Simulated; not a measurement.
# Ge (Cmcm): notebook, part 2 of 2

Earlier steps stand in the parts before.

### Step 4. Relaxation of cell and atoms, PBEsol+D3(BJ)

input.yaml reads:

```yaml
crystal:
  lattice:
    - [1.488052925, -2.59468961, 0.0]
    - [1.488052925, 2.59468961, 0.0]
    - [0.0, 0.0, 4.72759579]
  atoms:
    - { symbol: Ge, position: [0.33344663, 0.66655337, 0.25] }
    - { symbol: Ge, position: [0.66655337, 0.33344663, 0.75] }
hamiltonian:
  xc: pbesol
  pseudopotentials: { kind: paw }
  dispersion: d3bj
kpoints:
  mp_grid: { grid: [10, 10, 6] }
scf:
  occupations: { method: fermi_dirac, width: 0.05 }
output:
  forces: true
  stress: true
  eigenvalues: true
relax:
  f_tol: 0.01
  max_steps: 40
  cell: { stress_tol: 0.05 }
```

Potentials or basis: built-in PAW.

On the command line:

```sh
dft run input.yaml --threads 2 --pin off --max-ram 5632MiB --backend cpu --events-out ev --progress --plain --runs-dir out
```

The program printed:

```text
Warning: RAYON_NUM_THREADS=2 ignored (pool sized by the plan → 2); use --threads N
Engine: dft, aarch64-unknown-linux-gnu
Pseudopotentials: kind: paw
Pseudopotential: Ge, paw, valence charge 14, recommended cutoff 420 eV (normal), Ge.paw
Functional definition: PBEsol
  exchange = pbesol_x
  correlation = pbesol_c
Crystal: 2 atoms, lattice volume = 36.507 Å³
Basis set: ecut = 420 eV, 695 PW (Γ), exchange–correlation on 40×40×64 points (8 copies of the dense FFT grid, shifted against one another)
Bands: 18, of which v1, the nominal top of the filled ones, is band 14 counted from 1 (13 counted from 0)
Symmetry: 8 space group operations
Space group: Cmcm (ITA 63), of the structure as read, at distance tolerance 3.3e-5 Å
k-points: 124 of 600
Non-local potential: Ge, projectors of the file, l = 0: 2, l = 1: 2, l = 2: 3, l = 3: 1
[... 292 lines left out ...]
--- Stress (GPa, compression-positive) ---
        0.002707      -0.000000      -0.000000
       -0.000000       0.001242      -0.000000
       -0.000000      -0.000000       0.002572
  P = ⅓ Tr σ = 0.0022 GPa (0.022 kbar)
--- Band table (eV; the first three rows and the last of 124) ---
  k-point 0: bands = ["-13.0192", "-12.8825", "-12.8825", "-12.8673", "-12.8673", "-12.8062", "-12.8062", "-12.7358", "-12.7058", "-12.7058", "-1.9362", "2.5507", "5.4386", "19.5008", "20.3147", "20.3154", "22.6638", "23.7850"]
  k-point 1: bands = ["-13.0000", "-12.8815", "-12.8815", "-12.8683", "-12.8683", "-12.7995", "-12.7995", "-12.7546", "-12.7126", "-12.7126", "-1.7827", "1.7320", "6.5758", "17.3435", "20.4692", "20.4699", "23.3867", "23.3873"]
  k-point 2: bands = ["-12.9477", "-12.8787", "-12.8787", "-12.8711", "-12.8711", "-12.8060", "-12.7813", "-12.7813", "-12.7311", "-12.7311", "-1.3226", "0.4901", "8.7684", "14.2862", "20.9220", "20.9226", "22.5264", "22.5271"]
  k-point 123: bands = ["-12.9338", "-12.9338", "-12.8372", "-12.8372", "-12.7745", "-12.7745", "-12.7598", "-12.7598", "-12.7290", "-12.7290", "4.7032", "4.7032", "7.0856", "7.0856", "16.0139", "16.0139", "17.2187", "17.2187"]
--- Relaxed structure (20 steps of the walk, 18 accepted, 2 SCFs on fresh bases) ---
  F+E_penalty+E_count = -8507.30542174 eV   max|allowed force component| = 5.926e-5 eV/Å   (the final SCF, on the basis selected at the relaxed cell)
  cell:  # Å, volume = 35.3662 Å³
    - [1.4069823621742608, -2.4370455743281125, 0.0]
    - [1.4069823621742608, 2.4370455743281125, 0.0]
    - [0.0, 0.0, 5.157108479969184]
  atoms:
    - { symbol: Ge, position: [0.5000346016308211, 0.4999653983691787, 0.25] }
    - { symbol: Ge, position: [0.4999653983691787, 0.5000346016308211, 0.75] }
```

Wall time 49 s (2 threads of Arm Neoverse V1, shared host); peak memory 0.36 GiB.

Results:

```yaml
Free_energy: -8507.3054 eV
Relaxed_volume: 17.68 Å³/atom
Relaxed_cell: a = 2.814 Å, b = 2.814 Å, c = 5.157 Å, α = 90.00°, β = 90.00°, γ = 120.00°
Space_group_after_relaxing_to_0.05_Å: P6/mmm (No. 191)
Energy_gained_by_relaxing: 78.6 meV/atom
Ionic_steps: 20
Pressure_after_relaxing: 0.0 GPa
Band_gap_on_the_k_mesh: none (metal or under the smearing width)
```

The path:
```csv
step,energy change (eV),largest force (eV/Å),volume (Å³)
1,0.0000,0.0006,36.51
2,-0.0128,0.0082,34.50
3,-0.0170,0.0092,35.23
4,-0.0174,0.0119,35.24
5,-0.0181,0.0146,35.20
6,-0.0198,0.0444,35.10
7,-0.0425,0.1003,34.97
8,-0.0711,0.1128,34.58
9,-0.1123,0.0596,34.31
10,-0.1289,0.0961,35.15
11,-0.1474,0.0217,35.78
12,-0.1500,0.0055,35.17
13,-0.1510,0.0416,34.85
14,-0.1563,0.0090,35.44
15,-0.1568,0.0026,35.41
16,-0.1569,0.0006,35.36
17,-0.1569,0.0002,35.35
18,-0.1572,0.0002,35.35
19,-0.1573,0.0001,35.37
20,-0.1573,0.0001,35.37
```

Final structure:
```
CELL_PARAMETERS angstrom
1.40698 -2.43705 0.00000
1.40698 2.43705 0.00000
0.00000 0.00000 5.15711
ATOMIC_POSITIONS crystal
Ge 0.50003 0.49997 0.25000
Ge 0.49997 0.50003 0.75000
```

Levels at points of the mesh, in eV from the Fermi level:
```csv
k point,band 11,band 12,band 13,band 14,band 15,band 16,band 17,band 18
"(0.00, 0.00, 0.00)",-13.76,-9.28,-6.39,7.67,8.49,8.49,10.84,11.96
"(0.00, 0.00, -0.50)",-12.39,-12.39,-0.44,-0.44,9.81,9.81,9.81,9.81
"(0.00, -0.50, 0.00)",-8.48,-6.06,-3.52,-2.46,-2.20,3.25,4.09,7.54
"(0.00, -0.50, -0.50)",-7.12,-7.12,-4.74,-4.74,4.19,4.19,5.39,5.39
"(-0.50, -0.50, 0.00)",-8.48,-6.06,-3.52,-2.46,-2.20,3.25,4.09,7.54
"(-0.50, -0.50, -0.50)",-7.12,-7.12,-4.74,-4.74,4.19,4.19,5.39,5.39
```

Caveat: the plane-wave basis is chosen anew once the cell has moved, so the energies of steps on either side of that aren't comparable; pairwise dispersion overbinds metals, which lowers pressure and volume; the PAW data sets come from PBE, with cores solved anew for the run's functional, which leaves a small shift of forces and pressure.

### Step 5. Relaxation of cell and atoms, PBEsol+D4

Changes to input.yaml since step 4:

```diff
@@ -11,3 +11,3 @@
   pseudopotentials: { kind: paw }
-  dispersion: d3bj
+  dispersion: d4
 kpoints:
```

On the command line:

```sh
dft run input.yaml --threads 2 --pin off --max-ram 5632MiB --backend cpu --events-out ev --progress --plain --runs-dir out
```

It took 43 s on 2 threads of Arm Neoverse V1, shared host; peak memory 0.36 GiB.

Results (log left out):

* Free energy: -8507.0799 eV
* Relaxed volume: 17.93 Å³/atom
* Relaxed cell: a = 2.827 Å, b = 2.827 Å, c = 5.180 Å, α = 90.00°, β = 90.00°, γ = 120.00°
* Space group after relaxing (to 0.05 Å): P6/mmm (No. 191)
* Energy gained by relaxing: 75.8 meV/atom
* Ionic steps: 19
* Pressure after relaxing: 0.0 GPa
* Band gap on the k mesh: none (metal or under the smearing width)

The path:
| step | energy change (eV) | largest force (eV/Å) | volume (Å³) |
| --- | --- | --- | --- |
| 1 | 0.0000 | 0.0006 | 36.51 |
| 2 | -0.0080 | 0.0068 | 35.35 |
| 3 | -0.0094 | 0.0083 | 35.75 |
| 4 | -0.0097 | 0.0103 | 35.75 |
| 5 | -0.0099 | 0.0148 | 35.71 |
| 6 | -0.0102 | 0.0125 | 35.72 |
| 7 | -0.0107 | 0.0109 | 35.71 |
| 8 | -0.0224 | 0.0829 | 35.64 |
| 9 | -0.0627 | 0.0537 | 35.58 |
| 10 | -0.1180 | 0.0258 | 35.68 |
| 11 | -0.1329 | 0.0381 | 36.15 |
| 12 | -0.1392 | 0.0075 | 36.19 |
| 13 | -0.1502 | 0.0085 | 35.97 |
| 14 | -0.1506 | 0.0026 | 35.75 |
| 15 | -0.1508 | 0.0044 | 35.80 |
| 16 | -0.1510 | 0.0011 | 35.82 |
| 17 | -0.1516 | 0.0011 | 35.82 |
| 18 | -0.1516 | 0.0003 | 35.86 |
| 19 | -0.1516 | 0.0003 | 35.86 |

Final structure:
```cif
data_structure
_symmetry_space_group_name_H-M 'P 1'
_symmetry_Int_Tables_number 1
_cell_length_a 2.8273
_cell_length_b 2.8273
_cell_length_c 5.1796
_cell_angle_alpha 90.000
_cell_angle_beta 90.000
_cell_angle_gamma 119.999
_cell_volume 35.86
loop_
_atom_site_label
_atom_site_type_symbol
_atom_site_fract_x
_atom_site_fract_y
_atom_site_fract_z
_atom_site_occupancy
Ge1 Ge 0.49983 0.50017 0.25000 1
Ge2 Ge 0.50017 0.49983 0.75000 1
```

Levels at points of the mesh, in eV from the Fermi level:
```tsv
k point	band 12	band 13	band 14	band 15	band 16	band 17
(0.00, 0.00, 0.00)	-9.22	-6.30	7.60	8.37	8.37	10.78
(0.00, 0.00, -0.50)	-12.28	-0.43	-0.43	9.67	9.67	9.67
(0.00, -0.50, 0.00)	-5.97	-3.58	-2.42	-2.17	3.28	4.04
(0.00, -0.50, -0.50)	-7.11	-4.67	-4.67	4.12	4.12	5.33
(-0.50, -0.50, 0.00)	-5.97	-3.58	-2.42	-2.17	3.28	4.04
(-0.50, -0.50, -0.50)	-7.11	-4.67	-4.67	4.12	4.12	5.33
```

Caveat: the plane-wave basis is chosen anew once the cell has moved, so the energies of steps on either side of that aren't comparable; pairwise dispersion overbinds metals, which lowers pressure and volume; the PAW data sets come from PBE, with cores solved anew for the run's functional, which leaves a small shift of forces and pressure.

### Step 6. Relaxation of cell and atoms, RPBE+D3(BJ)

Changes to input.yaml since step 5:

```diff
@@ -9,5 +9,5 @@
 hamiltonian:
-  xc: pbesol
+  xc: rpbe
   pseudopotentials: { kind: paw }
-  dispersion: d4
+  dispersion: d3bj
 kpoints:
```

Potentials or basis: built-in PAW.

On the command line:

```sh
dft run input.yaml --threads 2 --pin off --max-ram 5632MiB --backend cpu --events-out ev --progress --plain --runs-dir out
```

The program printed:

```text
Warning: RAYON_NUM_THREADS=2 ignored (pool sized by the plan → 2); use --threads N
[... 3 set-up lines as earlier in the session ...]
Functional definition: RPBE
[... 2 set-up lines as earlier in the session ...]
  exchange = rpbe_x(kappa = kappa, mu = beta*pi^2/3)
[... 1 set-up line as earlier in the session ...]
Crystal: 2 atoms, lattice volume = 36.507 Å³
Basis set: ecut = 420 eV, 695 PW (Γ), exchange–correlation on 40×40×64 points (8 copies of the dense FFT grid, shifted against one another)
Bands: 18, of which v1, the nominal top of the filled ones, is band 14 counted from 1 (13 counted from 0)
[... 2 set-up lines as earlier in the session ...]
k-points: 124 of 600
[... 2 set-up lines as earlier in the session ...]
PAW frozen core: Ge, regenerated for the run's functional, and the local potential with it (the file was generated under x = pbe(κ = 0.804, μ = 0.2195149727645171), c = pbe(β = 0.06672455060314922))
[... 3 set-up lines as earlier in the session ...]
Functional: x = rpbe, c = pbe(β = 0.06672455060314922)
SCF iter   1: F=—  HF=-8604.338268 eV  |F-HF|=—  |Δ(HF+E_count)|=         —  Δρ=3.21e-3  dr2=1.54e-3  ethr=1.77e-3  ⟨swp⟩=5.0  Hψ=9108  notcnv=0
preconditioner: auto → none  [metal: Δε(μ)=0.022 eV  Ē_g=23.235 eV  σ=0.050 eV  W_gap=0.11  n_scr=8 (ndim 8)  ℏωp=32.5 eV  f_vac=0.000  D(μ)=1.13/eV (n_scr^D=2)  sad-step TF]
SCF iter   2: F=—  HF=-8604.337474 eV  |F-HF|=—  |Δ(HF+E_count)|=   7.94e-4  Δρ=1.66e-3  dr2=6.55e-4  ethr=5.50e-6  ⟨swp⟩=2.0  Hψ=4952  notcnv=0
SCF iter   3: F=—  HF=-8604.337490 eV  |F-HF|=—  |Δ(HF+E_count)|=   1.60e-5  Δρ=6.29e-4  dr2=5.91e-5  ethr=2.34e-6  ⟨swp⟩=2.1  Hψ=3895  notcnv=0
SCF iter   4: F=—  HF=-8604.337567 eV  |F-HF|=—  |Δ(HF+E_count)|=   7.74e-5  Δρ=5.06e-5  dr2=4.19e-7  ethr=2.11e-7  ⟨swp⟩=2.0  Hψ=3647  notcnv=0
iter 5 did not close the SCF: its close was put off for the readings that it lacked (scf_convergence_deferred on its scf_iter line)
SCF iter   5: F=-8604.337568 eV  HF=-8604.337568 eV  |F-HF|=3.92e-9  |Δ(HF+E_count)|=   4.50e-7  Δρ=4.71e-6  dr2=7.86e-9  ethr=1.50e-9  ⟨swp⟩=2.9  Hψ=3926  notcnv=0
SCF iter   6: F=-8604.337568 eV  HF=-8604.337568 eV  |F-HF|=3.64e-11  |Δ(HF+E_count)|=   2.31e-9  Δρ=1.08e-6  dr2=2.79e-10  ethr=2.81e-11  ⟨swp⟩=1.4  Hψ=6999  notcnv=0
SCF 1 converged in 6 iterations: F = -8604.337568 eV  dr2 = 2.79e-10
relax step   1: F+E_penalty+E_count = -8604.33756763 eV  Δ(F+E_penalty+E_count) = +0.000e0 eV  max|allowed force component| = 2.491e-3 eV/Å  Δτ_max = 0.0000 Å  P = -14.810 GPa  Ω = 36.507 Å³  (6 SCF iters, dr2 threshold 1.00e-7 eV, accepted)
Crystal: 2 atoms, lattice volume = 31.811 Å³
Basis set: ecut = 420 eV, 615 PW (Γ), exchange–correlation on 40×40×64 points (8 copies of the dense FFT grid, shifted against one another)
[... 2 set-up lines as earlier in the session ...]
iter 1 solved again at ethr=5.87e-6 eV; its pass at ethr=3.10e-3 eV (dr2=1.64e-3 eV) is discarded
SCF iter   1: F=—  HF=-8604.637593 eV  |F-HF|=—  |Δ(HF+E_count)|=         —  Δρ=3.08e-3  dr2=1.66e-3  ethr=5.87e-6  ⟨swp⟩=1.0  Hψ=12253  notcnv=0
preconditioner: auto → none  [metal: Δε(μ)=0.004 eV  Ē_g=23.843 eV  σ=0.050 eV  W_gap=0.02  n_scr=8 (ndim 8)  ℏωp=34.8 eV  f_vac=0.000  D(μ)=1.34/eV (n_scr^D=10)]
SCF iter   2: F=—  HF=-8604.638442 eV  |F-HF|=—  |Δ(HF+E_count)|=   8.50e-4  Δρ=1.59e-3  dr2=3.37e-4  ethr=5.87e-6  ⟨swp⟩=2.2  Hψ=3829  notcnv=0
[... 75 lines left out ...]
Initial wavefunctions: pseudopotential atomic-orbital guess (no wavefunctions were taken with the density)
iter 1 solved again at ethr=9.30e-9 eV; its pass at ethr=3.10e-3 eV (dr2=2.60e-6 eV) is discarded
SCF iter   1: F=—  HF=-8604.663392 eV  |F-HF|=—  |Δ(HF+E_count)|=         —  Δρ=1.12e-4  dr2=9.58e-7  ethr=9.30e-9  ⟨swp⟩=3.0  Hψ=14686  notcnv=0
preconditioner: auto → none  [metal: Δε(μ)=0.080 eV  Ē_g=24.085 eV  σ=0.050 eV  W_gap=0.34  n_scr=8 (ndim 8)  ℏωp=35.5 eV  f_vac=0.000  D(μ)=0.36/eV (n_scr^D=2)]
SCF iter   2: F=—  HF=-8604.663431 eV  |F-HF|=—  |Δ(HF+E_count)|=   3.88e-5  Δρ=1.04e-4  dr2=1.38e-6  ethr=3.42e-9  ⟨swp⟩=2.0  Hψ=3967  notcnv=0
SCF iter   3: F=—  HF=-8604.663431 eV  |F-HF|=—  |Δ(HF+E_count)|=   8.51e-7  Δρ=2.16e-5  dr2=3.61e-8  ethr=3.42e-9  ⟨swp⟩=2.9  Hψ=3965  notcnv=0
SCF iter   4: F=—  HF=-8604.663431 eV  |F-HF|=—  |Δ(HF+E_count)|=   6.61e-8  Δρ=4.65e-6  dr2=2.92e-9  ethr=1.29e-10  ⟨swp⟩=2.0  Hψ=3967  notcnv=0
iter 5 did not close the SCF: its close was put off for the readings that it lacked (scf_convergence_deferred on its scf_iter line)
SCF iter   5: F=-8604.663431 eV  HF=-8604.663431 eV  |F-HF|=5.46e-12  |Δ(HF+E_count)|=  6.13e-10  Δρ=8.62e-8  dr2=8.42e-13  ethr=1.04e-11  ⟨swp⟩=2.0  Hψ=2758  notcnv=0
SCF iter   6: F=-8604.663431 eV  HF=-8604.663431 eV  |F-HF|=1.82e-12  |Δ(HF+E_count)|=  1.82e-12  Δρ=1.24e-8  dr2=1.57e-14  ethr=1.00e-12  ⟨swp⟩=3.0  Hψ=8439  notcnv=0
SCF 8 converged in 6 iterations: F = -8604.663431 eV  dr2 = 1.57e-14
relax step   8: F+E_penalty+E_count = -8604.66343148 eV  Δ(F+E_penalty+E_count) = +1.444e-3 eV  max|allowed force component| = 9.246e-4 eV/Å  Δτ_max = 0.0000 Å  P = +0.008 GPa  Ω = 30.717 Å³  stress off target by 3.07e-2 GPa  SCF on the basis re-selected at this cell (its energy is not comparable with the rows above)  (6 SCF iters)
basis re-selected at this cell: Δ(F+E_penalty+E_count) = +1.444e-3 eV, ΔP = -0.004 GPa vs the last step (what re-selecting the basis moved, of the pressure what is left beyond the Pulay correction that the steps carried, after the strain that the cell walked since its last selection, with what the two solves' SCF thresholds leave and, on support functions, any second-order correction that the steps lacked; it is no measure of the basis error at this ecutwfc). This SCF's stress stands 3.07e-2 GPa from its target on what of the cell is left free (relax.cell.stress_tol is 5.00e-2 GPa) and its largest allowed force component is 9.25e-4 eV/Å (relax.f_tol is 1.00e-2 eV/Å): within both
SCF converged after 6 iterations
Free energy (F): -8604.663431 eV
Harris-Foulkes:  -8604.663431 eV  (|F-HF|=1.82e-12)
Internal energy: -8604.659995 eV  (E = F + TS)
E sigma→0 (E₀):  -8604.661713 eV
Entropy (-TS):   -0.003437 eV (-1.718 meV/atom)
Fermi energy:    14.661220 eV
--- Per-component energies (eV) ---
  E_band       = -134.324835
  E_kinetic    = 226.703962
  E_local      = -3912.186440  (includes V_loc(G=0)·N_el)
  E_nonlocal   = 831.734554
  E_hartree    = 1731.994626
  E_xc         = -154.433455
  E_vxc        = -133.070730  (∫ρ·V_xc dr)
  E_paw        = -4044.615668  (= ΣΔE_a)
  E_vpaw       = -611.496126  (= ΣTr[D̂ρ^β])
  E_aug_tail   = 0.000693  (compensation charges beyond the density's cutoff)
  E_ewald      = -3278.986174
  E_disp       = -4.508279  (pairwise vdW)
  E_core_change = -0.363813  (= ΣΔE_core)
  E_smearing   = -0.003437  (= −TS)
  E_closure    = 0.000000  (closes the sum)
  Σ components = -8604.663431   (vs F -8604.663431, Δ=0.00e0)
--- Forces (eV/Å), atoms counted from 1 ---
  atom   1  Ge     0.00000000    -0.00092460     0.00000000
  atom   2  Ge    -0.00000000     0.00092460     0.00000000
  max |Σ_I F_I| component: 5.55e-17 eV/Å
--- Stress (GPa, compression-positive) ---
        0.030702      -0.000000      -0.000000
       -0.000000       0.002564      -0.000000
       -0.000000      -0.000000      -0.008379
  P = ⅓ Tr σ = 0.0083 GPa (0.083 kbar)
--- Band table (eV; the first three rows and the last of 124) ---
  k-point 0: bands = ["-10.2643", "-10.2558", "-10.2439", "-10.2162", "-10.2112", "-10.2030", "-10.1982", "-10.1487", "-10.0844", "-10.0618", "-0.4392", "6.2057", "7.6932", "22.4812", "23.8346", "25.3036", "25.5001", "25.8492"]
  k-point 1: bands = ["-10.2611", "-10.2560", "-10.2498", "-10.2196", "-10.2165", "-10.2072", "-10.1830", "-10.1385", "-10.0851", "-10.0688", "-0.2379", "4.5879", "9.7039", "22.6664", "23.3879", "23.9800", "25.3142", "25.3949"]
  k-point 2: bands = ["-10.2569", "-10.2568", "-10.2517", "-10.2286", "-10.2232", "-10.2161", "-10.1521", "-10.1186", "-10.0894", "-10.0887", "0.3676", "2.7958", "12.6686", "19.6539", "23.2118", "24.3779", "24.8913", "25.2351"]
  k-point 123: bands = ["-10.3126", "-10.3126", "-10.2745", "-10.2745", "-10.1368", "-10.1368", "-10.0619", "-10.0619", "-10.0574", "-10.0574", "7.2727", "7.2727", "8.3417", "8.3417", "20.2674", "20.2674", "20.2880", "20.2880"]
--- Relaxed structure (7 steps of the walk, 7 accepted, 1 SCFs on fresh bases) ---
  F+E_penalty+E_count = -8604.66343148 eV   max|allowed force component| = 9.246e-4 eV/Å   (the final SCF, on the basis selected at the relaxed cell)
  cell:  # Å, volume = 30.7168 Å³
    - [1.368863253496779, -2.448833650353056, 0.0]
    - [1.368863253496779, 2.448833650353056, 0.0]
    - [0.0, 0.0, 4.581707140731962]
  atoms:
    - { symbol: Ge, position: [0.3481999994469819, 0.6518000005530181, 0.25] }
    - { symbol: Ge, position: [0.6518000005530181, 0.3481999994469819, 0.7500000000000001] }
```

Wall time 17 s (2 threads of Arm Neoverse V1, shared host); peak memory 0.36 GiB.

Results:

- Free energy: -8604.6634 eV
- Relaxed volume: 15.36 Å³/atom
- Relaxed cell: a = 2.805 Å, b = 2.805 Å, c = 4.582 Å, α = 90.00°, β = 90.00°, γ = 121.59°
- Space group after relaxing (to 0.05 Å): Cmcm (No. 63)
- Energy gained by relaxing: 162.9 meV/atom
- Ionic steps: 8
- Pressure after relaxing: 0.0 GPa
- Band gap on the k mesh: none (metal or under the smearing width)

Step by step:
```csv
step,energy change (eV),largest force (eV/Å),volume (Å³)
1,0.0000,0.0025,36.51
2,-0.3013,0.0126,31.81
3,-0.3196,0.0345,30.29
4,-0.3253,0.0389,30.78
5,-0.3260,0.0292,30.80
6,-0.3273,0.0005,30.75
7,-0.3273,0.0009,30.72
8,-0.3259,0.0009,30.72
```

Final structure:
```xyz
2
Lattice="1.3689 -2.4488 0.0000 1.3689 2.4488 0.0000 0.0000 0.0000 4.5817" Properties=species:S:1:pos:R:3 pbc="T T T"
Ge    1.3689    0.7435    1.1454
Ge    1.3689   -0.7435    3.4363
```

Levels at points of the mesh, in eV from the Fermi level:
| k point | band 10 | band 11 | band 12 | band 13 | band 14 | band 15 | band 16 | band 17 | band 18 |
| --- | --- | --- | --- | --- | --- | --- | --- | --- | --- |
| (0.00, 0.00, 0.00) | -24.72 | -15.10 | -8.46 | -6.97 | 7.82 | 9.17 | 10.64 | 10.84 | 11.19 |
| (0.00, 0.00, -0.50) | -24.76 | -13.28 | -13.28 | 1.35 | 1.35 | 9.37 | 9.37 | 10.22 | 10.22 |
| (0.00, -0.50, 0.00) | -24.70 | -8.93 | -7.78 | -2.14 | -1.87 | -1.43 | 1.40 | 2.91 | 6.55 |
| (0.00, -0.50, -0.50) | -24.71 | -7.18 | -7.18 | -5.88 | -5.88 | 4.61 | 4.61 | 5.86 | 5.86 |
| (-0.50, -0.50, 0.00) | -24.71 | -9.06 | -8.36 | -2.38 | -2.09 | -1.18 | 0.34 | 3.79 | 7.72 |
| (-0.50, -0.50, -0.50) | -24.72 | -7.39 | -7.39 | -6.32 | -6.32 | 5.61 | 5.61 | 5.63 | 5.63 |

Caveat: the volume moved by over 15 %; the plane-wave basis is chosen anew once the cell has moved, so the energies of steps on either side of that aren't comparable; pairwise dispersion overbinds metals, which lowers pressure and volume; the PAW data sets come from PBE, with cores solved anew for the run's functional, which leaves a small shift of forces and pressure.

### Step 7. The runs side by side

| level | gap on the mesh (eV) | pressure (GPa) | relaxed volume (Å³/atom) |
| --- | --- | --- | --- |
| PBE+D3(BJ) | none | 0.0 | 18.51 |
| PBE+D4 | none | 0.0 | 18.51 |
| PBEsol+D3(BJ) | none | 0.0 | 17.68 |
| PBEsol+D4 | none | 0.0 | 17.93 |
| RPBE+D3(BJ) | none | 0.0 | 15.36 |

Alike in all rows: task relaxation of cell and atoms; potentials or basis built-in PAW; no spin polarisation; cell relaxed; k mesh 10 × 10 × 6; cutoff (eV) 420; smearing fermi-dirac 0.05 eV.

Caveats: the plane-wave basis is chosen anew once the cell has moved, so the energies of steps on either side of that aren't comparable; pairwise dispersion overbinds metals, which lowers pressure and volume; the PAW data sets come from PBE, with cores solved anew for the run's functional, which leaves a small shift of forces and pressure (some runs); the volume moved by over 15 % (some runs).

Total energies depend on the potentials used, so only differences within one code and one set of settings carry meaning.
